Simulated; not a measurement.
A relaxation computed with an electronic-structure code, from input to last step.

```yaml
crystal:
  lattice:
    - [-2.4608325903, 2.4608325903, 2.0473121528]
    - [2.4608325903, -2.4608325903, 2.0473121528]
    - [2.4608325903, 2.4608325903, -2.0473121528]
  atoms:
    - { symbol: Cr, position: [0.6646189291, 0.1646189291, 0.8292378581] }
    - { symbol: Cr, position: [0.1646189291, 0.3353810709, 0.5] }
    - { symbol: Cr, position: [0.3353810709, 0.8353810709, 0.1707621419] }
    - { symbol: Cr, position: [0.8353810709, 0.6646189291, 0.5] }
    - { symbol: B, position: [0.25, 0.25, 0.0] }
    - { symbol: B, position: [0.75, 0.75, 0.0] }
basis:
  ecutwfc: 420
kpoints:
  mp_grid: { grid: [10, 10, 10] }
hamiltonian:
  xc: pbe
scf:
  occupations: { method: gaussian, width: 0.1 }
output:
  forces: true
  stress: true
  eigenvalues: true
relax:
  adjacent_minimum: "off"
  f_tol: 0.01
  max_steps: 30
  cell: { stress_tol: 0.1, fix: [volume] }
```

```bash
dft run input.yaml --threads 2 --pin off --max-ram 5120MiB --backend cpu --events-out ev --progress --plain --runs-dir out
```

Level of theory: DFT PBE, scalar-relativistic, plane waves, PAW.

The volume is held at 0.88 times that of the relaxed cell.

Of 4 frames 3 are shown, positions in Å and forces in eV/Å; the SCF threshold varies from step to step. Steps run on the plane waves of an earlier cell, with a Pulay correction in the pressure. The basis is chosen afresh for the last frame, the zero of the energies, and at times for earlier ones too; energy and pressure step there, also at an unchanged geometry. Spin polarisation was left out; whether the Cr atoms would carry moments isn't shown by this run.

```xyz
6
Lattice="-2.4608 2.4608 2.0473 2.4608 -2.4608 2.0473 2.4608 2.4608 -2.0473" Properties=species:S:1:pos:R:3:forces:R:3 pbc="T T T" step=1 free_energy_over_end_meV_per_atom=0.07 pressure_GPa=48.76
Cr    0.8102    3.2710    0.0000   -0.0513   -0.0513    0.0000
Cr    1.6506    0.8102    0.0000    0.0513   -0.0513    0.0000
Cr    1.6506   -0.8102    2.0473    0.0513    0.0513    0.0000
Cr    0.8102    1.6506    2.0473   -0.0513    0.0513    0.0000
B     0.0000    0.0000    1.0237    0.0000    0.0000    0.0000
B     0.0000    0.0000    3.0710    0.0000    0.0000    0.0000
6
Lattice="-2.4612 2.4612 2.0468 2.4612 -2.4612 2.0468 2.4612 2.4612 -2.0468" Properties=species:S:1:pos:R:3:forces:R:3 pbc="T T T" step=2 free_energy_over_end_meV_per_atom=0.03 pressure_GPa=48.72
Cr    0.8094    3.2706    0.0000   -0.0307   -0.0307    0.0000
Cr    1.6517    0.8094    0.0000    0.0307   -0.0307    0.0000
Cr    1.6517   -0.8094    2.0468    0.0307    0.0307    0.0000
Cr    0.8094    1.6517    2.0468   -0.0307    0.0307    0.0000
B     0.0000    0.0000    1.0234    0.0000    0.0000    0.0000
B     0.0000    0.0000    3.0701    0.0000    0.0000    0.0000
6
Lattice="-2.4610 2.4610 2.0470 2.4610 -2.4610 2.0470 2.4610 2.4610 -2.0470" Properties=species:S:1:pos:R:3:forces:R:3 pbc="T T T" step=4 free_energy_over_end_meV_per_atom=0.00 pressure_GPa=48.67
Cr    0.8080    3.2690    0.0000    0.0004    0.0004    0.0000
Cr    1.6530    0.8080    0.0000   -0.0004    0.0004    0.0000
Cr    1.6530   -0.8080    2.0470   -0.0004   -0.0004    0.0000
Cr    0.8080    1.6530    2.0470    0.0004   -0.0004    0.0000
B     0.0000    0.0000    1.0235    0.0000    0.0000    0.0000
B     0.0000    0.0000    3.0705    0.0000    0.0000    0.0000
```

The run took 24 s on 2 threads of Arm Neoverse V1, with other jobs on the host, peak memory 0.45 GiB.